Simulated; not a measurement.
# SiO2 (P4_2/mnm): a run that goes wrong, beside a sound one

Two runs on SiO2: the first has a flaw, the second is sound.

All numbers are computed with an electronic-structure code; they aren't measurements. Logs are shortened: lines on timing, memory, paths and dates and some standing lists are left out, and cuts for length are marked.

## Step 1: The crystal as given

Symmetry: P4_2/mnm, No. 136, tetragonal system. The conventional cell has a = 4.233 Å, b = 4.233 Å, c = 2.693 Å, α = 90.00°, β = 90.00°, γ = 90.00°. Si (site symmetry mmm) has 6 O at 1.78 to 1.84 Å as nearest neighbours. O (site symmetry m2m) has 3 Si at 1.78 to 1.84 Å as nearest neighbours.

The cell comes from a database or a generator and needn't be the stable form of this composition.

## Step 2: A run with an altered input

Input file input.yaml:

```yaml
crystal:
  lattice:
    - [4.233169, 0.0, 0.0]
    - [0.0, 4.233169, 0.0]
    - [0.0, 0.0, 2.693495]
  atoms:
    - { symbol: Si, position: [0.0, 0.0, 0.0] }
    - { symbol: Si, position: [0.5, 0.5, 0.5] }
    - { symbol: O, position: [0.806839, 0.193161, 0.5] }
    - { symbol: O, position: [0.306839, 0.306839, 0.0] }
    - { symbol: O, position: [0.193161, 0.806839, 0.5] }
    - { symbol: O, position: [0.693161, 0.693161, 0.0] }
hamiltonian:
  xc: lda
  pseudopotentials: { kind: paw }
kpoints:
  mp_grid: { grid: [6, 6, 10] }
scf:
  occupations: { method: fermi_dirac, width: 1.0 }
  n_extra_bands: 15
  max_iter: 100
output:
  forces: true
  stress: true
  eigenvalues: true
  dos: { projected: true, de: 0.05, nscf_kmesh: { grid: [9, 9, 15] } }
```

Potentials or basis: built-in PAW.

Started as:

```
$ dft run input.yaml --threads 2 --pin off --max-ram 5632MiB --backend cpu --events-out ev --progress --plain --runs-dir out
```

What it wrote:

```text
Warning: RAYON_NUM_THREADS=2 ignored (pool sized by the plan → 2); use --threads N
[... 73 lines left out ...]
  k-point 2: bands = ["-11.8262", "-8.5736", "-8.5264", "-8.5264", "-0.7880", "3.3120", "3.8311", "3.8311", "3.8390", "4.1806", "5.1431", "5.1431", "5.7419", "8.4299", "8.4299", "9.2015", "16.1801", "18.3038", "19.3461", "19.7250", "19.7250", "22.4368", "23.0479", "23.0479", "23.6104", "24.0508", "24.3047", "25.0963", "25.0963", "25.9910", "28.5137"]
  k-point 59: bands = ["-9.3748", "-9.3748", "-8.1968", "-8.1968", "-0.8840", "-0.8840", "1.7032", "1.7032", "5.2050", "5.2050", "5.3107", "5.3107", "7.9283", "7.9283", "8.1895", "8.1895", "16.3825", "16.3825", "20.1390", "20.1390", "21.0464", "21.0464", "23.3215", "23.3215", "24.6093", "24.6093", "24.9009", "24.9009", "26.2954", "26.2954", "28.3118"]
```

dos.tsv:

```text
# E-E_F[eV]	g_bin_mean(E)[states/eV]	N(E)
# format = dft-dos/2
# fermi_ev = 12.851634
# fermi_mp_grid = 9 9 15
# fermi_mp_shift = 0 0 0
# nscf_kmesh_grid = 9 9 15
# nscf_kmesh_shift = 0 0 0
# g_bin_mean(E): the states in a bin one row spacing wide, centred on E, divided by that spacing. States that the method places at a single energy (under output.dos.method: tetrahedron, those of a tetrahedron whose four corners have one energy) are counted whole in the row whose bin holds that energy (on the edge of two bins, in the lower row). The sum of g_bin_mean over a run of rows, times the row spacing, is the number of states from half a spacing under the first of them to half a spacing over the last (a plain sum, not the trapezoid rule).
-25.691288	0.000000e0	0.000000e0
-25.641288	0.000000e0	0.000000e0
-25.591288	0.000000e0	0.000000e0
-25.541288	0.000000e0	0.000000e0
-25.491288	0.000000e0	0.000000e0
-25.441288	0.000000e0	0.000000e0
[... 915 lines left out ...]
20.358712	0.000000e0	6.200000e1
20.408712	0.000000e0	6.200000e1
```

Run time: 5.7 s. Hardware: 2 threads of Intel Xeon Platinum 8488C (Sapphire Rapids), shared host; peak memory 0.39 GiB.

The run converged. What is wrong with the input: a smearing of electronvolts (scf.occupations = method fermi_dirac, width 1.0). The program ran through all the same, so the numbers look like a result but aren't the crystal's properties.

## Step 3: Projected density of states, LDA

Changes to input.yaml since step 2:

```diff
@@ -18,5 +18,4 @@
 scf:
-  occupations: { method: fermi_dirac, width: 1.0 }
+  occupations: { method: fermi_dirac, width: 0.05 }
   n_extra_bands: 15
-  max_iter: 100
 output:
```

Potentials or basis: built-in PAW.

Started as:

```
$ dft run input.yaml --threads 2 --pin off --max-ram 5632MiB --backend cpu --events-out ev --progress --plain --runs-dir out
```

Wall time 8.6 s (2 threads of Intel Xeon Platinum 8488C (Sapphire Rapids), shared host); peak memory 0.4 GiB.

Results (log left out):

- Free energy: -3445.3200 eV
- Pressure: -14.1 GPa
- Largest force: 0.139 eV/Å
- Band gap on the k mesh: 5.01 eV, direct

Forces on the atoms (eV/Å):
```
Si   0.000  0.000  0.000
Si   0.000  0.000  0.000
O    0.098 -0.098  0.000
O    0.098  0.098  0.000
O   -0.098  0.098  0.000
O   -0.098 -0.098  0.000
```

Stress tensor (GPa, compression positive):
```
-13.63   0.00   0.00
  0.00 -13.63   0.00
  0.00   0.00 -14.93
```

Levels at points of the mesh, in eV from the valence-band top:
```
              k point  band 13  band 14  band 15  band 16  band 17  band 18  band 19  band 20
   (0.00, 0.00, 0.00)    -2.53    -0.87    -0.87     0.00     5.01     6.34     8.11     8.11
  (0.00, 0.00, -0.50)    -2.96    -2.96    -2.60    -2.60     8.44     8.44    12.01    12.01
  (0.00, -0.50, 0.00)    -2.65    -2.65    -1.05    -1.05     7.16     7.16     8.66     8.66
 (0.00, -0.50, -0.50)    -2.24    -2.24    -1.70    -1.70     8.24     8.24     9.30     9.30
 (-0.50, -0.50, 0.00)    -2.58    -2.58    -2.20    -2.20     6.86     6.86     9.57     9.57
(-0.50, -0.50, -0.50)    -1.75    -1.75    -1.48    -1.48     6.67     6.67    10.44    10.44
```

States per cell in windows of 1 eV (zero at the valence-band top; states under -8 eV left out):
```tsv
from (eV)	total	O 2p	Si 3p	Si 3s	O 2s
-8.0	1.98	1.44	0.36	0.08	0.08
-7.0	2.38	1.79	0.40	0.08	0.09
-6.0	2.64	2.09	0.36	0.05	0.10
-5.0	2.72	2.32	0.26	0.03	0.07
-4.0	3.80	3.51	0.13	0.01	0.05
-3.0	2.86	2.71	0.05	0.01	0.03
-2.0	3.56	3.46	0.02	0.01	0.02
-1.0	0.68	0.66	0.01	0.00	0.01
0.0	0.00	0.00	0.00	0.00	0.00
1.0	0.00	0.00	0.00	0.00	0.00
2.0	0.00	0.00	0.00	0.00	0.00
3.0	0.00	0.00	0.00	0.00	0.00
4.0	0.00	0.00	0.00	0.00	0.00
5.0	0.09	0.01	0.00	0.04	0.03
6.0	0.59	0.09	0.04	0.27	0.12
7.0	2.17	0.45	0.18	0.99	0.29
```

Caveat: the pressure holds a Pulay correction of +1.4 GPa for the finite cutoff; the PAW data sets come from PBE, with cores solved anew for the run's functional, which leaves a small shift of forces and pressure; the density of states is complete only up to the lowest level of the last band computed. A k mesh can miss the band edges.
